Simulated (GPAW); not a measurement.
# InP (F-43m) in GPAW: a series of runs, part 2 of 2

GPAW 26.7.0. The steps go on from the part before.

## 5. Equation of state, mBEEF

Input file run.py:

```python
import spglib
from ase import Atoms
from ase.eos import EquationOfState
from ase.io import Trajectory, read
from ase.units import GPa
from gpaw import GPAW, PW

atoms = read('InP.cif')
cell, positions, numbers = spglib.find_primitive(
    (atoms.cell[:], atoms.get_scaled_positions(), atoms.numbers), symprec=1e-4)
atoms = Atoms(numbers, cell=cell, scaled_positions=positions, pbc=True)

traj = Trajectory('eos.traj', 'w')
volumes, energies = [], []
for x in [0.94, 0.96, 0.98, 1.0, 1.02, 1.04, 1.06]:
    a = atoms.copy()
    a.set_cell(atoms.cell * x**(1 / 3), scale_atoms=True)
    calc = GPAW(mode=PW(600),
                xc='mBEEF',
                kpts={'size': (6, 6, 6), 'gamma': True},
                occupations={'name': 'fermi-dirac', 'width': 0.05},
                nbands=18,
                convergence={'density': 1e-05, 'energy': 1e-05},
                maxiter=150,
                txt=f'eos-{x:.2f}.txt')
    a.calc = calc
    energies.append(a.get_potential_energy(force_consistent=True))
    volumes.append(a.get_volume())
    p = -a.get_stress()[:3].mean() / GPa
    calc.write(f'eos-{x:.2f}.gpw')
    traj.write(a)
    print(f'{x:.2f} {volumes[-1]:10.4f} A^3 {energies[-1]:14.6f} eV {p:9.3f} GPa', flush=True)

v0, e0, B = EquationOfState(volumes, energies, eos='birchmurnaghan').fit()
print(f'V0 = {v0:.4f} A^3, E0 = {e0:.6f} eV, B0 = {B / GPa:.2f} GPa')
```

Input file InP.cif:

```cif
data_InP
_cell_length_a 5.86100000
_cell_length_b 5.86100000
_cell_length_c 5.86100000
_cell_angle_alpha 90.00000000
_cell_angle_beta 90.00000000
_cell_angle_gamma 90.00000000
_space_group_name_H-M_alt 'F-43m'
_space_group_name_Hall 'F -4 2 3'
_space_group_IT_number 216
loop_
_space_group_symop_operation_xyz
'x,y,z'
'y,-x,-z'
'-x,-y,z'
'-y,x,-z'
'x,-y,-z'
'y,x,z'
'-x,y,-z'
'-y,-x,z'
'z,x,y'
'-z,y,-x'
'z,-x,-y'
'-z,-y,x'
'-z,x,-y'
'z,y,x'
'-z,-x,y'
'z,-y,-x'
'y,z,x'
'-x,-z,y'
'-y,z,-x'
'x,-z,-y'
'-y,-z,x'
'x,z,y'
'y,-z,-x'
'-x,z,-y'
'x,y+1/2,z+1/2'
'y,-x+1/2,-z+1/2'
'-x,-y+1/2,z+1/2'
'-y,x+1/2,-z+1/2'
'x,-y+1/2,-z+1/2'
'y,x+1/2,z+1/2'
'-x,y+1/2,-z+1/2'
'-y,-x+1/2,z+1/2'
'z,x+1/2,y+1/2'
'-z,y+1/2,-x+1/2'
'z,-x+1/2,-y+1/2'
'-z,-y+1/2,x+1/2'
'-z,x+1/2,-y+1/2'
'z,y+1/2,x+1/2'
'-z,-x+1/2,y+1/2'
'z,-y+1/2,-x+1/2'
'y,z+1/2,x+1/2'
'-x,-z+1/2,y+1/2'
'-y,z+1/2,-x+1/2'
'x,-z+1/2,-y+1/2'
'-y,-z+1/2,x+1/2'
'x,z+1/2,y+1/2'
'y,-z+1/2,-x+1/2'
'-x,z+1/2,-y+1/2'
'x+1/2,y,z+1/2'
'y+1/2,-x,-z+1/2'
'-x+1/2,-y,z+1/2'
'-y+1/2,x,-z+1/2'
'x+1/2,-y,-z+1/2'
'y+1/2,x,z+1/2'
'-x+1/2,y,-z+1/2'
'-y+1/2,-x,z+1/2'
'z+1/2,x,y+1/2'
'-z+1/2,y,-x+1/2'
'z+1/2,-x,-y+1/2'
'-z+1/2,-y,x+1/2'
'-z+1/2,x,-y+1/2'
'z+1/2,y,x+1/2'
'-z+1/2,-x,y+1/2'
'z+1/2,-y,-x+1/2'
'y+1/2,z,x+1/2'
'-x+1/2,-z,y+1/2'
'-y+1/2,z,-x+1/2'
'x+1/2,-z,-y+1/2'
'-y+1/2,-z,x+1/2'
'x+1/2,z,y+1/2'
'y+1/2,-z,-x+1/2'
'-x+1/2,z,-y+1/2'
'x+1/2,y+1/2,z'
'y+1/2,-x+1/2,-z'
'-x+1/2,-y+1/2,z'
'-y+1/2,x+1/2,-z'
'x+1/2,-y+1/2,-z'
'y+1/2,x+1/2,z'
'-x+1/2,y+1/2,-z'
'-y+1/2,-x+1/2,z'
'z+1/2,x+1/2,y'
'-z+1/2,y+1/2,-x'
'z+1/2,-x+1/2,-y'
'-z+1/2,-y+1/2,x'
'-z+1/2,x+1/2,-y'
'z+1/2,y+1/2,x'
'-z+1/2,-x+1/2,y'
'z+1/2,-y+1/2,-x'
'y+1/2,z+1/2,x'
'-x+1/2,-z+1/2,y'
'-y+1/2,z+1/2,-x'
'x+1/2,-z+1/2,-y'
'-y+1/2,-z+1/2,x'
'x+1/2,z+1/2,y'
'y+1/2,-z+1/2,-x'
'-x+1/2,z+1/2,-y'
loop_
_atom_site_label
_atom_site_type_symbol
_atom_site_symmetry_multiplicity
_atom_site_Wyckoff_symbol
_atom_site_fract_x
_atom_site_fract_y
_atom_site_fract_z
_atom_site_occupancy
In1 In 4 a 0.0000000000 0.0000000000 0.0000000000 1
P1 P 4 c 0.2500000000 0.2500000000 0.2500000000 1
```

Potentials or basis: GPAW PAW data sets (gpaw-data 1.2.1), pw.

On the command line:

```
OMP_NUM_THREADS=1 python run.py
```

Log:

```text
__  _  _
 | _ |_)|_||  |
 |__||  | ||/\| - 26.7.0

Input parameters:
  mode=PW(ecut=600.0),
  convergence={'density': 1e-05, 'energy': 1e-05},
  kpts=MonkhorstPack(size=(6, 6, 6), gamma=True),
  maxiter=150,
  nbands=18,
  occupations=Occupations(name='fermi-dirac', width=0.05),
  xc=XC(name='mBEEF')

Diagonalizing LCAO Hamiltonian
Converting LCAO to pw mode

           P

       In

Atoms  # Å, Bohr magnetons
|   | symbol |        x |        y |        z |    initial magnetic moments |
|---|--------|----------|----------|----------|-----------------------------|
| 0 |     In | 0.000000 | 0.000000 | 0.000000 | ( 0.0000,  0.0000,  0.0000) |
| 1 |      P | 1.435339 | 1.435339 | 1.435339 | ( 0.0000,  0.0000,  0.0000) |

Unit cell  # Å
| periodic |        x |        y |        z |  lengths |    angles |
|----------|----------|----------|----------|----------|-----------|
|      yes | 0.000000 | 2.870677 | 2.870677 | 4.059750 | 60.000000 |
[... 177 lines left out ...]
|iter:  12| | -165.430209c| -5.70 | -3.31 |
|iter:  13| | -165.430209c| -7.06 | -4.00 |
|iter:  14| | -165.430209c| -8.01c| -4.43 |
|iter:  15| | -165.430209c| -7.56c| -4.84 |
|iter:  16| | -165.430209c| -7.79c| -5.16c|

Converged in 16 steps
Energy contributions relative to reference atoms: (reference = -169278.333319)

Energy contributions:
  Kinetic:          51.090953
  Coulomb:         -45.783908
  Zero:              0.000791
  External:          0.000000
  Xc:             -170.738046
  Entropy:          -0.000000
  Spinorbit:         0.000000
  ----------------------------
  Free energy:    -165.430209
  Extrapolated:   -165.430209

dipole moment: (-21.817289, -21.817289, -21.817289)  # |e|*Ang

Fermi level: 5.962
Eigenvalues  # (at kpt = [0.000, 0.000, 0.000])
| band index |      eig [eV] | occ [0-2] |
|------------|---------------|-----------|
|          0 |        -9.618 |     2.000 |
|          1 |        -9.618 |     2.000 |
|          2 |        -9.618 |     2.000 |
|          3 |        -9.402 |     2.000 |
|          4 |        -9.402 |     2.000 |
|          5 |        -7.307 |     2.000 |
[... 10 lines left out ...]
|         16 |        17.396 |     0.000 |
|         17 |        17.396 |     0.000 |

Gap: 1.673 eV
Transition (v -> c):
  (s=0, k=0, n=8, [0.00, 0.00, 0.00]) -> (s=0, k=0, n=9, [0.00, 0.00, 0.00])
No difference between direct/indirect transitions

Stress tensor  # eV/Ang^3
|         x |         y |         z |
|-----------|-----------|-----------|
| -0.042965 |  0.000000 | -0.000000 |
|  0.000000 | -0.042965 | -0.000000 |
| -0.000000 | -0.000000 | -0.042965 |

# Writing to eos-0.94.gpw (mode='')
```

Results:

- Equilibrium volume: 25.77 Å³/atom (rough: see the caveat)
- Bulk modulus: 67 GPa (rough)

Energy against volume, from the lowest point:
| volume (Å³/atom) | energy (meV/atom) |
| --- | --- |
| 23.657 | 42.27 |
| 24.160 | 23.58 |
| 24.663 | 10.68 |
| 25.167 | 2.99 |
| 25.670 | 0.00 |
| 26.173 | 1.18 |
| 26.677 | 6.08 |

Caveat: the PAW data sets were made with another functional, which shifts forces and pressure a little.

## 6. How close it comes

Step 2. Measured gap of InP: 1.4236 eV (direct; 1.6 K; a printed reference work, data compilation). This calculation gives 1.54 eV (+0.11 eV). Spin-orbit coupling on In is left out. The value is that of GLLB-SC, without temperature or zero-point motion.

Step 4. Against the measured bulk modulus of InP, 71 GPa (a printed reference work, data compilation), the calculated 68 GPa is off by -4.8 %. The fit is for a static lattice scaled at fixed shape and fixed fractional positions.
